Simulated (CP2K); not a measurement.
The system is SrC2.

```
Sr C
1.0
     4.46189    0.00000    0.00000
     0.66809    4.41158    0.00000
    -2.56499   -2.20579    2.90925
Sr C
1 2
Direct
  0.00000 0.00000 0.00000
  0.58800 0.58800 0.00000
  0.41200 0.41200 0.00000
```

- Program: CP2K 2026.2
- Task: relaxation of cell and atoms
- Functional: PBEsol
- Potentials or basis: POTENTIAL_UZH Sr GTH-PBE-q10, C GTH-PBE-q4; DZVP-MOLOPT-PBE-GTH basis
- Density cutoff: 8163 eV
- k mesh: 7 × 7 × 7
- Occupations: fermi-dirac, width 0.01 eV
- Spin: no spin polarisation

At the start: pressure 6.1 GPa; volume 19.09 Å³/atom.

Task: Where does the relaxation end?

Result: Over 10 steps the energy falls by 86.7 meV/atom and the volume is 18.71 Å³/atom (-2.0 %); space group Fmmm (No. 69, to 0.05 Å).

The path:
| step | energy change (eV) | largest force (eV/Å) | volume (Å³) |
| --- | --- | --- | --- |
| 1 | 0.0000 | 7.2239 | 57.27 |
| 2 | -0.0727 | 4.5271 | 57.42 |
| 3 | -0.2468 | 1.1826 | 57.31 |
| 4 | -0.2565 | 0.3291 | 57.22 |
| 5 | -0.2574 | 0.0075 | 57.19 |
| 6 | -0.2577 | 0.0354 | 57.14 |
| 7 | -0.2596 | 0.2086 | 56.52 |
| 8 | -0.2600 | 0.1338 | 56.23 |
| 9 | -0.2601 | 0.0249 | 56.13 |
| 10 | -0.2601 | 0.0249 | 56.13 |

Final structure:
```
Sr C
1.0
     4.44514    0.00000    0.00000
     0.67434    4.39372    0.00000
    -2.56502   -2.20579    2.87402
Sr C
1 2
Direct
  0.00000 0.00000 0.00000
  0.59389 0.59389 0.00000
  0.40610 0.40610 0.00000
```

Caveat: the potentials were made for another functional, which shifts forces and pressure; the basis of atomic orbitals isn't converged, which shifts pressures, moduli and gaps.

Time and hardware: the PBEsol cell relaxation behind this (3 atoms in its input) needed 2.8 min (wall time) on 2 threads of Arm Neoverse V1. The command was `OMP_NUM_THREADS=2 cp2k.psmp -i src2_vcrelax.inp -o src2_vcrelax.out`. The host was shared, so the time is rough.
